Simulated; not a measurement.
**What is wrong with this input? (AlNi3)**

The input below was meant for crystalline AlNi3, with PBE, plane waves and PAW.

```yaml
crystal:
  lattice:
    - [5.0091156652, 0.0, 0.0]
    - [-2.5045578326, 4.3380214166, 0.0]
    - [0.0, 0.0, 4.04025638]
  atoms:
    - { symbol: Al, position: [0.6666666667, 0.3333333333, 0.25] }
    - { symbol: Al, position: [0.3333333333, 0.6666666667, 0.75] }
    - { symbol: Ni, position: [0.32852, 0.16426, 0.75], spin: -0.22 }
    - { symbol: Ni, position: [0.83574, 0.16426, 0.75], spin: -0.22 }
    - { symbol: Ni, position: [0.83574, 0.67148, 0.75], spin: -0.22 }
    - { symbol: Ni, position: [0.67148, 0.83574, 0.25], spin: -0.22 }
    - { symbol: Ni, position: [0.16426, 0.83574, 0.25], spin: -0.22 }
    - { symbol: Ni, position: [0.16426, 0.32852, 0.25], spin: -0.22 }
basis:
  ecutwfc: 420
kpoints:
  mp_grid: { grid: [12, 12, 10] }
hamiltonian:
  xc: pbe
  hubbard: { sites: [{ species: Fe, l: d, u_eff: 4.0 }] }
scf:
  occupations: { method: gaussian, width: 0.1 }
output:
  forces: true
  stress: true
  eigenvalues: true
  populations: true
magnetization:
  spin_polarized: true
```

Command:

```bash
dft run input.yaml --threads 2 --pin off --max-ram 5120MiB --backend cpu --events-out ev --progress --plain --runs-dir out
```

From the log:

```text
Error: inconsistent input (hamiltonian.hubbard.sites[].species, crystal.atoms): hamiltonian.hubbard: Fe is not a species of this cell
```

Task: Why did this happen?

Result: The fault is a Hubbard U on a species that isn't in the cell. The entry names no atom of the cell. The cure is the entry removed.

Mended input, as a difference (which also takes the starting moments of the reference run):

```diff
 crystal:
   atoms:
-    - { symbol: Ni, position: [0.32852, 0.16426, 0.75], spin: -0.22 }
-    - { symbol: Ni, position: [0.83574, 0.16426, 0.75], spin: -0.22 }
-    - { symbol: Ni, position: [0.83574, 0.67148, 0.75], spin: -0.22 }
-    - { symbol: Ni, position: [0.67148, 0.83574, 0.25], spin: -0.22 }
-    - { symbol: Ni, position: [0.16426, 0.83574, 0.25], spin: -0.22 }
-    - { symbol: Ni, position: [0.16426, 0.32852, 0.25], spin: -0.22 }
+    - { symbol: Ni, position: [0.32852, 0.16426, 0.75], spin: -0.21 }
+    - { symbol: Ni, position: [0.83574, 0.16426, 0.75], spin: -0.21 }
+    - { symbol: Ni, position: [0.83574, 0.67148, 0.75], spin: -0.21 }
+    - { symbol: Ni, position: [0.67148, 0.83574, 0.25], spin: -0.21 }
+    - { symbol: Ni, position: [0.16426, 0.83574, 0.25], spin: -0.21 }
+    - { symbol: Ni, position: [0.16426, 0.32852, 0.25], spin: -0.21 }
 hamiltonian:
-  hubbard: { sites: [{ species: Fe, l: d, u_eff: 4.0 }] }
```

With the mended input the run converges and gives no gap, a largest force of 0.096 eV/Å.

Time of the mended run: 2.7 min on 2 threads of Intel(R) Xeon(R) Processor @ 2.50GHz (Skylake/Cascade Lake), with other jobs on the host, peak memory 1.1 GiB.